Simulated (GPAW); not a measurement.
Wanted: an ASE script for a GPAW 26.7.0 run.

```
Task                : relaxation of cell and atoms
Functional          : PBEsol
Dispersion          : D3(BJ)
Potentials or basis : PAW data sets generated in the run's folder for this functional
Cutoff              : 600 eV
Basis               : pw
k mesh              : 11 × 11 × 11
Occupations         : fermi-dirac, width 0.05 eV
Spin                : no spin polarisation
Maxiter             : 150
Optimizer           : BFGS
Fmax                : 0.02 eV/Å
Max steps           : 60
Convergence         : density=1e-05 forces=0.0001
```

Ta:

```
CELL_PARAMETERS angstrom
-1.65128 1.65128 1.65128
1.65128 -1.65128 1.65128
1.65128 1.65128 -1.65128
ATOMIC_POSITIONS crystal
Ta 0.00000 0.00000 0.00000
```

The input as run:

run.py

```python
from ase import Atoms
from ase.calculators.mixing import SumCalculator
from ase.filters import FrechetCellFilter
from ase.io import write
from ase.optimize import BFGS
from dftd3.ase import DFTD3
from gpaw import GPAW, PW, setup_paths

setup_paths.insert(0, '.')

atoms = Atoms(['Ta'],
              cell=[[-1.65128, 1.65128, 1.65128],
                    [1.65128, -1.65128, 1.65128],
                    [1.65128, 1.65128, -1.65128]],
              scaled_positions=[[0.0, 0.0, 0.0]],
              pbc=True)

calc = GPAW(mode=PW(600),
            xc='PBEsol',
            kpts={'size': (11, 11, 11), 'gamma': True},
            occupations={'name': 'fermi-dirac', 'width': 0.05},
            nbands=15,
            convergence={'density': 1e-05, 'forces': 0.0001},
            maxiter=150,
            txt='gpaw.txt')
atoms.calc = SumCalculator([calc, DFTD3(method='pbesol', damping='d3bj')])
opt = BFGS(FrechetCellFilter(atoms), trajectory='relax.traj', logfile='-')
done = opt.run(fmax=0.02, steps=60)
calc.write('gs.gpw')
write('result.traj', atoms)
print('Converged:', done)
print('Cell:', atoms.cell.cellpar().round(4))
print('Volume:', round(atoms.get_volume(), 4))
print(atoms.get_scaled_positions().round(5))
```

Potentials or basis: PAW data sets generated in the run's folder for this functional, pw.

Command:

```sh
$ gpaw-setup -f PBEsol Ta
$ OMP_NUM_THREADS=1 python run.py
```

It gave:

* Relaxed volume: 17.10 Å³/atom
* Relaxed cell: a = 2.811 Å, b = 2.811 Å, c = 2.811 Å, α = 109.47°, β = 109.47°, γ = 109.47°
* Space group after relaxing (to 0.05 Å): Im-3m (No. 229)
* Energy gained by relaxing: 32.1 meV/atom
* Ionic steps: 3
* Pressure after relaxing: 0.0 GPa
* Band gap on the k mesh: none (metal or under the smearing width)
* Dispersion energy per atom: -0.766 eV

Caveat: the real-space grid changes only in steps as the cell moves; pairwise dispersion overbinds metals, which lowers pressure and volume.

It took 24 s on 1 thread of Arm Neoverse V2 (shared host), peak memory 0.17 GiB.
